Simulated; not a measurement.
# Zr: pressure against volume scale

All results are calculated. Periodic Kohn-Sham DFT of a crystal at fixed atoms, scaled to volume_scale times the given cell; pressure positive in compression, energy less spherical unpolarised free atoms, largest_vzz the field gradient of largest size among the nuclei.

The cell before it is scaled or strained (space group Im-3m, No. 229):
```
CELL_PARAMETERS angstrom
-1.81000 1.81000 1.81000
1.81000 -1.81000 1.81000
1.81000 1.81000 -1.81000
ATOMIC_POSITIONS crystal
Zr 0.00000 0.00000 0.00000
```

Settings of every row: method all-electron PAW; functional PBE; relativity scalar; k mesh 14x14x14; filling fermi-dirac; smearing width 0.08 eV; nucleus gaussian.

Atom start moment: 0 on all atoms.

```
row  volume scale  V (Å³/atom)  pressure (GPa)
  1          0.94       22.296               ?
  2          0.95       22.533           1.286
  3          0.96        22.77            0.35
  4          0.98       23.245          -1.407
  5          0.99       23.482          -2.231
  6             1       23.719          -3.021
  7          1.01       23.956          -3.778
  8          1.02       24.193          -4.504
  9          1.04       24.668          -5.865
 10          1.05       24.905          -6.504
 11          1.06       25.142          -7.115
```

Question: what pressure should row 1 give?

Worked fit of pressure. Take u = (V_r/V)^(2/3) − 1 with V_r = 23.837 Å³ an atom, which is twice the finite (Eulerian) strain; such expansions in the strain, on which the Birch-Murnaghan equation of state is built, carry the rest volume and the bulk modulus. The shown rows have u = 0.03822, 0.031, 0.01691, 0.01005, 0.00331, -0.00331, -0.00983, -0.02259, -0.0288, -0.03491. Least squares give pressure = −3.4016 + 114.138 × u + 222.71 × u² GPa; a straight line predicts inner rows, each left out in turn, worse (root mean square 0.11 against 0.0013 GPa). The rows lie off it by 0.000, -0.001, 0.001, 0.001, 0.000, -0.001, -0.002, 0.001, 0.000, 0.000. The pressure vanishes at u = 0.0282, or V = 22.86 Å³ an atom, and there the bulk modulus at fixed shape and fractions is B = −V dP/dV = (2/3)(1 + u) dP/du = 86.9 GPa. The withheld row has u = 0.04556, so the fit gives −3.4016 + 114.138 × (0.04556) + 222.71 × (0.04556)² = 2.261 GPa.

The calculation gave 2.263 GPa. The fit lies 0.002 GPa (0.021 % of the column's range) below it; its largest miss of a shown row is 0.002 GPa. This row lies beyond the range of the fit.

Run times: 11 timed runs behind this took 3.2 to 4.6 s of wall time each (median 3.5 s), on one thread of Arm Neoverse V2. Launch command: `dft run input.yaml --threads 1 --pin off --max-ram 3072MiB --backend cpu --events-out ev --progress --plain --runs-dir out`. The hosts were shared, and the program was a development build.
